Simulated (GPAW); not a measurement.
# TbTl (Pm-3m) in GPAW: single point with PBE

Aim: the single point of TbTl with PBE.

All numbers are computed with GPAW 26.7.0; they aren't measurements. Logs are shortened: lines on timing, memory, paths and dates and some standing lists are left out, and cuts for length are marked. The log counts tension as positive stress, the text compression.

## Step 1: The crystal as given

Symmetry: Pm-3m, No. 221, cubic system. Conventional cell: a = 3.760 Å, b = 3.760 Å, c = 3.760 Å, α = 90.00°, β = 90.00°, γ = 90.00°. Tl (site symmetry m-3m) is surrounded by 8 Tb at 3.26 Å. Tb (site symmetry m-3m) is surrounded by 8 Tl at 3.26 Å.

## Step 2: Single point, PBE, collinear spin, ferromagnetic start

The input, run.py:

```python
from ase import Atoms
from ase.dft.bandgap import bandgap
from ase.io import write
from ase.units import GPa
from gpaw import GPAW, PW

atoms = Atoms(['Tl', 'Tb'],
              cell=[[3.76, 0.0, 0.0],
                    [0.0, 3.76, 0.0],
                    [0.0, 0.0, 3.76]],
              scaled_positions=[[0.5, 0.5, 0.5],
                                [0.0, 0.0, 0.0]],
              pbc=True)
atoms.set_initial_magnetic_moments([0.0, 7.5])

calc = GPAW(mode=PW(800),
            xc='PBE',
            kpts={'size': (7, 7, 7), 'gamma': True},
            occupations={'name': 'fermi-dirac', 'width': 0.05},
            nbands=30,
            convergence={'density': 1e-05, 'energy': 1e-05},
            maxiter=150,
            txt='gpaw.txt')
atoms.calc = calc
energy = atoms.get_potential_energy()
forces = atoms.get_forces()
stress = atoms.get_stress()
calc.write('gs.gpw')
write('result.traj', atoms)
print(f'Energy: {energy:.6f} eV')
print('Forces (eV/A):')
print(forces.round(4))
print('Stress (GPa):', (stress / GPa).round(3))
print('Moments:', calc.get_magnetic_moments().round(3))
print('Fermi level:', round(calc.get_fermi_level(), 4), 'eV')
print(f'Gap: {bandgap(calc)[0]:.4f} eV, direct: {bandgap(calc, direct=True)[0]:.4f} eV')
```

Potentials or basis: GPAW PAW data sets (gpaw-data 1.2.1), pw.

Launch:

```bash
$ OMP_NUM_THREADS=1 python run.py
```

gpaw.txt:

```text
__  _  _
 | _ |_)|_||  |
 |__||  | ||/\| - 26.7.0

Input parameters:
  mode=PW(ecut=800.0),
  convergence={'density': 1e-05, 'energy': 1e-05},
  kpts=MonkhorstPack(size=(7, 7, 7), gamma=True),
  maxiter=150,
  nbands=30,
  occupations=Occupations(name='fermi-dirac', width=0.05),
  xc=XC(name='PBE')

Diagonalizing LCAO Hamiltonian
Converting LCAO to pw mode
   .--------.
  /|        |
 * |        |
 | |   Tl   |
 | |        |
 | .--------.
 |/        /
 Tb-------*

Atoms  # Å, Bohr magnetons
|   | symbol |        x |        y |        z |    initial magnetic moments |
|---|--------|----------|----------|----------|-----------------------------|
| 0 |     Tl | 1.880000 | 1.880000 | 1.880000 | ( 0.0000,  0.0000,  0.0000) |
| 1 |     Tb | 0.000000 | 0.000000 | 0.000000 | ( 0.0000,  0.0000,  7.5000) |

Unit cell  # Å
| periodic |        x |        y |        z |  lengths |    angles |
|----------|----------|----------|----------|----------|-----------|
|      yes | 3.760000 | 0.000000 | 0.000000 | 3.760000 | 90.000000 |
|      yes | 0.000000 | 3.760000 | 0.000000 | 3.760000 | 90.000000 |
|      yes | 0.000000 | 0.000000 | 3.760000 | 3.760000 | 90.000000 |

Number of symmetries: 48
Symmetry operations  # r_c * U_cc + t_c -> r_c
|    | kind |            matrix            |
|----|------|------------------------------|
|  0 |  E   |  1, 0, 0,  0, 1, 0,  0, 0, 1 |
|  1 |  σ   |  1, 0, 0,  0, 1, 0,  0, 0,-1 |
|  2 |  σ   |  1, 0, 0,  0, 0, 1,  0, 1, 0 |
|  3 |  C4  |  1, 0, 0,  0, 0, 1,  0,-1, 0 |
|  4 |  C4  |  1, 0, 0,  0, 0,-1,  0, 1, 0 |
|  5 |  σ   |  1, 0, 0,  0, 0,-1,  0,-1, 0 |
|  6 |  σ   |  1, 0, 0,  0,-1, 0,  0, 0, 1 |
|  7 |  C2  |  1, 0, 0,  0,-1, 0,  0, 0,-1 |
|  8 |  σ   |  0, 1, 0,  1, 0, 0,  0, 0, 1 |
|  9 |  C2  |  0, 1, 0,  1, 0, 0,  0, 0,-1 |
| 10 |  C3  |  0, 1, 0,  0, 0, 1,  1, 0, 0 |
| 11 |  S6  |  0, 1, 0,  0, 0, 1, -1, 0, 0 |
| 12 |  S6  |  0, 1, 0,  0, 0,-1,  1, 0, 0 |
| 13 |  C3  |  0, 1, 0,  0, 0,-1, -1, 0, 0 |
| 14 |  C4  |  0, 1, 0, -1, 0, 0,  0, 0, 1 |
| 15 |  S4  |  0, 1, 0, -1, 0, 0,  0, 0,-1 |
| 16 |  C3  |  0, 0, 1,  1, 0, 0,  0, 1, 0 |
| 17 |  S6  |  0, 0, 1,  1, 0, 0,  0,-1, 0 |
| 18 |  σ   |  0, 0, 1,  0, 1, 0,  1, 0, 0 |
| 19 |  C4  |  0, 0, 1,  0, 1, 0, -1, 0, 0 |
| 20 |  C2  |  0, 0, 1,  0,-1, 0,  1, 0, 0 |
| 21 |  S4  |  0, 0, 1,  0,-1, 0, -1, 0, 0 |
| 22 |  S6  |  0, 0, 1, -1, 0, 0,  0, 1, 0 |
| 23 |  C3  |  0, 0, 1, -1, 0, 0,  0,-1, 0 |
| 24 |  S6  |  0, 0,-1,  1, 0, 0,  0, 1, 0 |
| 25 |  C3  |  0, 0,-1,  1, 0, 0,  0,-1, 0 |
| 26 |  C4  |  0, 0,-1,  0, 1, 0,  1, 0, 0 |
| 27 |  σ   |  0, 0,-1,  0, 1, 0, -1, 0, 0 |
| 28 |  S4  |  0, 0,-1,  0,-1, 0,  1, 0, 0 |
| 29 |  C2  |  0, 0,-1,  0,-1, 0, -1, 0, 0 |
| 30 |  C3  |  0, 0,-1, -1, 0, 0,  0, 1, 0 |
| 31 |  S6  |  0, 0,-1, -1, 0, 0,  0,-1, 0 |
| 32 |  C4  |  0,-1, 0,  1, 0, 0,  0, 0, 1 |
| 33 |  S4  |  0,-1, 0,  1, 0, 0,  0, 0,-1 |
| 34 |  S6  |  0,-1, 0,  0, 0, 1,  1, 0, 0 |
| 35 |  C3  |  0,-1, 0,  0, 0, 1, -1, 0, 0 |
| 36 |  C3  |  0,-1, 0,  0, 0,-1,  1, 0, 0 |
| 37 |  S6  |  0,-1, 0,  0, 0,-1, -1, 0, 0 |
| 38 |  σ   |  0,-1, 0, -1, 0, 0,  0, 0, 1 |
| 39 |  C2  |  0,-1, 0, -1, 0, 0,  0, 0,-1 |
| 40 |  σ   | -1, 0, 0,  0, 1, 0,  0, 0, 1 |
| 41 |  C2  | -1, 0, 0,  0, 1, 0,  0, 0,-1 |
| 42 |  C2  | -1, 0, 0,  0, 0, 1,  0, 1, 0 |
| 43 |  S4  | -1, 0, 0,  0, 0, 1,  0,-1, 0 |
| 44 |  S4  | -1, 0, 0,  0, 0,-1,  0, 1, 0 |
| 45 |  C2  | -1, 0, 0,  0, 0,-1,  0,-1, 0 |
| 46 |  C2  | -1, 0, 0,  0,-1, 0,  0, 0, 1 |
| 47 |  i   | -1, 0, 0,  0,-1, 0,  0, 0,-1 |

BZ-sampling:
  Number of BZ points: 343
  Number of IBZ points: 20

  Monkhorst-Pack size: [7, 7, 7]
  Monkhorst-Pack shift: [0, 0, 0]

K-points  # in reciprocal-cell coordinates
|     |                                coordinates |     weight |
|-----|--------------------------------------------|------------|
|   0 | (  0.00000000,   0.00000000,   0.00000000) | 0.00291545 |
|   1 | (  0.14285714,   0.00000000,   0.00000000) | 0.01749271 |
|   2 | (  0.14285714,   0.14285714,   0.00000000) | 0.03498542 |
|   3 | (  0.14285714,   0.14285714,   0.14285714) | 0.02332362 |
|   4 | (  0.28571429,   0.00000000,   0.00000000) | 0.01749271 |
|   5 | (  0.28571429,   0.14285714,   0.00000000) | 0.06997085 |
|   6 | (  0.28571429,   0.14285714,   0.14285714) | 0.06997085 |
|   7 | (  0.28571429,   0.28571429,   0.00000000) | 0.03498542 |
|   8 | (  0.28571429,   0.28571429,   0.14285714) | 0.06997085 |
|   9 | (  0.28571429,   0.28571429,   0.28571429) | 0.02332362 |
| ... |                                            |            |
|  19 | (  0.42857143,   0.42857143,   0.42857143) | 0.02332362 |

Plane wave coefficients: 2777
Cutoff: 800.0 eV

Spin-components: 2 (collinear spins)
Bands:           30
Projectors:      14
Spin-degeneracy: 1
Datatype:        complex128

Parallelization:
  kpt:    1
  domain: 1
  band:   1

Density:
  Valence electrons: 32.0
  Components: 2
  Grid points: [25 25 25]
  Charge: 0.0  # |e|

Potential:
  Grid points: [25 25 25]

species:
  Tl:
    name:    Thallium
    Z:       81.0
    valence: 13
    core:    68
    charge:  0.0  # [|e|]
    compensation charges:
      type: gauss
      rc: 0.38  # [Å]
      lmax: 2
    cutoffs:
      filter: 2.11  # [Å]
      core: 2.55  # [Å]
    projectors
    | kind |    occ | energy [eV] | rcut [Å] |
    |------|--------|-------------|----------|
    |   6s |  2.000 |      -9.493 |    1.212 |
    |   6p |  1.000 |      -2.379 |    1.270 |
    |   5d | 10.000 |     -15.517 |    1.191 |
    |    s |        |      17.718 |    1.212 |
    |    p |        |      24.832 |    1.270 |
    |    d |        |      11.695 |    1.191 |

    Using partial waves for Tl as LCAO basis

  Tb:
    name:    Terbium
    Z:       65.0
    valence: 19
    core:    46
    charge:  0.0  # [|e|]
    compensation charges:
      type: gauss
      rc: 0.35  # [Å]
      lmax: 2
    cutoffs:
      filter: 1.17  # [Å]
      core: 1.82  # [Å]
    projectors
    | kind |    occ | energy [eV] | rcut [Å] |
    |------|--------|-------------|----------|
    |   5s |  2.000 |     -47.485 |    1.164 |
    |   6s |  2.000 |      -3.705 |    1.164 |
    |   5p |  6.000 |     -24.831 |    1.164 |
    |   6p |  0.000 |      -1.172 |    1.164 |
    |   5d |  0.000 |      -1.301 |    1.164 |
    |   4f |  9.000 |      -3.024 |    1.164 |
    |    d |        |      25.911 |    1.164 |
    |    f |        |      24.187 |    1.164 |

    Using partial waves for Tb as LCAO basis

Reference energy: -868660.226889  # eV

eigensolver:
  PPCG
  Converge bands: occupied
  niter=2

density mixing:
  MSR1-Mixer
  Pratt-step length: 0.05
  Maximum mixing coefficient: 0.75
  Old densities: 10
  SVD Regularization: 0.005
  Good broyden scale: 1.0
  Trust region scale: 1.0
  Backstep threshold: 4.0
  History deletion threshold: 6.0
  Fourier metric: weight=20.0, sigma=0.015

occupation numbers:
  Fermi-Dirac:
    width: 0.0500  # eV

poisson solver:
  ecut: 6400.0  # eV

xc functional:
  name: PBE with 2 nearest neighbor stencil

convergence criteria:
- Maximum integral of absolute [dens]ity change: 1e-05 electrons / valence electron
- Maximum [total energy] change in last 3 cyles: 1e-05 eV / valence electron
- Maximum integral of absolute [eigenst]ate change: 4e-08 eV^2 / valence electron
maximum number of iterations: 150

SCF iterations
|iter     | |      energy | eigst |  dens |  magmom |
|---------|-|-------------|-------|-------|---------|
|iter:   1| | -106.579556 | +0.56 |       |  +7.0842|
|iter:   2| |  -49.662470 | -0.79 | -0.19 |  +6.7384|
|iter:   3| | -439.294768 | +0.85 | -0.23 |  +2.2360|
|iter:   4| | -104.293647 | +0.42 | -0.05 |  +2.3156|
|iter:   5| | -131.541486 | +1.49 | -0.23 |  +2.1607|
|iter:   6| |  -11.673782 | +0.18 | -0.27 |  +0.4582|
|iter:   7| |  -10.589990 | -0.60 | -0.58 |  +1.3099|
|iter:   8| |  -10.201638 | -0.61 | -0.53 |  +2.0739|
|iter:   9| |  -14.037375 | -0.77 | -0.73 |  +3.3538|
|iter:  10| |  -10.635260 | -1.06 | -0.63 |  +4.8263|
|iter:  11| |  -10.661714 | -1.78 | -0.99 |  +5.6941|
|iter:  12| |  -10.816766 | -2.55 | -1.68 |  +5.6772|
|iter:  13| |  -11.892552 | -1.54 | -1.26 |  +6.1191|
|iter:  14| |  -14.626280 | -0.80 | -0.82 |  +5.5466|
|iter:  15| |  -10.801662 | -1.18 | -0.82 |  +6.1424|
|iter:  16| |  -10.699730 | -2.55 | -1.44 |  +6.0556|
|iter:  17| |  -10.699619 | -4.00 | -2.03 |  +5.9560|
|iter:  18| |  -10.699977 | -4.48 | -2.43 |  +6.0162|
|iter:  19| |  -10.701241 | -4.58 | -2.40 |  +6.0101|
|iter:  20| |  -10.701845 | -5.81 | -2.99 |  +6.0177|
|iter:  21| |  -10.702266 | -5.77 | -3.12 |  +6.0208|
|iter:  22| |  -10.702647 | -5.52 | -3.31 |  +6.0272|
|iter:  23| |  -10.702706 | -7.17 | -3.54 |  +6.0282|
|iter:  24| |  -10.702841c| -7.18 | -3.76 |  +6.0286|
|iter:  25| |  -10.702842c| -7.87c| -4.11 |  +6.0288|
|iter:  26| |  -10.702836c| -7.87c| -4.97 |  +6.0287|
|iter:  27| |  -10.702840c| -8.00c| -5.28c|  +6.0287|

Converged in 27 steps
Energy contributions relative to reference atoms: (reference = -868660.226889)

Energy contributions:
  Kinetic:         -48.230569
  Coulomb:          44.220644
  Zero:              1.525840
  External:          0.000000
  Xc:               -8.160082
  Entropy:          -0.117348
  Spinorbit:         0.000000
  ----------------------------
  Free energy:     -10.761514
  Extrapolated:    -10.702840

dipole moment: (-20.349357, -20.349357, -20.349357)  # |e|*Ang

Total magnetic moment: (0.000000, 0.000000, 6.028685)

Local magnetic moments
|        x |        y |         z |
|----------|----------|-----------|
| 0.000000 | 0.000000 | -0.014740 |  # Tl   0
| 0.000000 | 0.000000 |  5.744746 |  # Tb   1

Fermi level: 9.687
Eigenvalues  # (at kpt = [0.000, 0.000, 0.000])
| band index |      eig [eV] | occ [0-1] |      eig [eV] | occ [0-1] |
|------------|---------------|-----------|---------------|-----------|
|          0 |       -36.631 |     1.000 |       -34.029 |     1.000 |
|        ... |               |           |               |           |
|          7 |        -1.806 |     1.000 |        -1.814 |     1.000 |
|          8 |        -1.806 |     1.000 |        -1.814 |     1.000 |
|          9 |         0.633 |     1.000 |         0.774 |     1.000 |
|         10 |         5.389 |     1.000 |         9.732 |     0.290 |
|         11 |         5.389 |     1.000 |         9.732 |     0.290 |
|         12 |         5.389 |     1.000 |         9.732 |     0.290 |
|         13 |         5.474 |     1.000 |         9.736 |     0.273 |
|         14 |         5.474 |     1.000 |         9.736 |     0.273 |
|         15 |         5.474 |     1.000 |         9.736 |     0.273 |
|         16 |         5.700 |     1.000 |         9.798 |     0.098 |
|         17 |         9.405 |     0.996 |        10.230 |     0.000 |
|         18 |         9.405 |     0.996 |        10.230 |     0.000 |
|         19 |        12.995 |     0.000 |        13.298 |     0.000 |
|         20 |        12.995 |     0.000 |        13.298 |     0.000 |
|         21 |        12.995 |     0.000 |        13.298 |     0.000 |
|        ... |               |           |               |           |
|         29 |        21.618 |     0.000 |        21.983 |     0.000 |

No gap
No difference between direct/indirect transitions

Forces  # eV/Ang
|        x |        y |       z |
|----------|----------|---------|
| -0.00000 | -0.00000 | 0.00000 |  # Tl   0
|  0.00000 |  0.00000 | 0.00000 |  # Tb   1

Stress tensor  # eV/Ang^3
|         x |         y |         z |
|-----------|-----------|-----------|
| -0.021525 |  0.000000 |  0.000000 |
|  0.000000 | -0.021525 |  0.000000 |
|  0.000000 |  0.000000 | -0.021525 |

# Writing to gs.gpw (mode='')
```

It took 2.2 min on 1 thread of Arm Neoverse V2, shared host; peak memory 0.25 GiB.

Results:

```
Free energy            : -10.7615 eV
Pressure               : 3.4 GPa
Band gap on the k mesh : none (metal or under the smearing width)
Net moment             : 6.03 μB per cell
Site moments           : Tl -0.01; Tb +5.74 μB
```

Levels at points of the mesh, in eV from the Fermi level:
Spin up:
```tsv
k point	band 16	band 17	band 18	band 19	band 20	band 21	band 22	band 23
(0.00, 0.00, 0.00)	-4.21	-3.99	-0.28	-0.28	3.31	3.31	3.31	3.98
```
Spin down:
| k point | band 8 | band 9 | band 10 | band 11 | band 12 | band 13 | band 14 | band 15 | band 16 | band 17 |
| --- | --- | --- | --- | --- | --- | --- | --- | --- | --- | --- |
| (0.00, 0.00, 0.00) | -11.50 | -11.50 | -8.91 | 0.04 | 0.04 | 0.04 | 0.05 | 0.05 | 0.05 | 0.11 |

Caveat: one-centre terms of the f shell are cut off; the magnetic or orbital state may not be the lowest; without U or exact exchange the f levels are misplaced, which can close gaps and shift moments and volumes. The run has no spin-orbit coupling, so splittings on Tb, Tl are missing.
